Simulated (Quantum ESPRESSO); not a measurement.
**SnSeS under changes of volume**

One of the cells (25.975 Å³/atom); the others are scaled copies at fixed shape and fractional positions:

```xyz
3
Lattice="3.7602 0.0000 0.0000 -1.8801 3.2564 0.0000 0.0000 0.0000 6.3640" Properties=species:S:1:pos:R:3 pbc="T T T"
Sn    0.0000    2.1710    0.0487
Se    0.0000    0.0000    4.8221
S     1.8801    1.0855    1.4933
```

The cell comes from a database or a generator and needn't be the stable form of this composition.

```yaml
Program: Quantum ESPRESSO 7.5
Functional: LDA
Potentials_or_basis: GBRV 1.5 LDA
Cutoff: 925 eV
Density_cutoff: 7401 eV
k_mesh: 8 × 8 × 4
Occupations: fermi-dirac, width 0.05 eV
Spin: no spin polarisation
```

```csv
volume (Å³/atom),energy over the lowest point (meV/atom),pressure (GPa),gap on the mesh (eV)
24.417,4.46,2.1,0.95
24.936,0.00,0.5,0.91
25.456,0.66,-1.0,0.87
25.975,5.87,-2.3,0.84
26.495,15.11,-3.5,0.81
27.015,?,?,?
27.534,43.90,-5.5,0.74
```

Task: What does the run at 27.015 Å³/atom give?

Result: Energy over the lowest point 27.92 meV/atom; pressure -4.5 GPa; gap on the mesh 0.77 eV.

Worked out: A Birch-Murnaghan fit of order 3 (a polynomial in V^(-2/3)) to the other rows has its minimum at 25.12 Å³/atom with B0 = V·E''(V) = 73 GPa and B' = 4.8 at fixed shape and positions, which overstates the stiffness. It gives 27.94 meV/atom at 27.015 Å³/atom, against the run's 27.92, and -dE/dV = -4.5 GPa, against -4.5. A straight line through the other rows of the gap, of slope -1.72 eV per unit of ln V, gives 0.77 eV, against the run's 0.77.

Energies are extrapolated to zero smearing.

Caveats: spin-orbit coupling is left out, which moves the levels of the heavy elements.

A mesh can miss the band edges.

Timing: 7 timed runs behind this (LDA single point; inputs of 3 atoms) took 41 to 52 s of wall time each (median 48 s), on 2 MPI ranks of Intel Xeon 6975P-C (Granite Rapids). Launch command: `OMP_NUM_THREADS=1 mpirun -n 2 pw.x -nk 2 -in pw.in > pw.out`. The hosts were shared with other jobs.
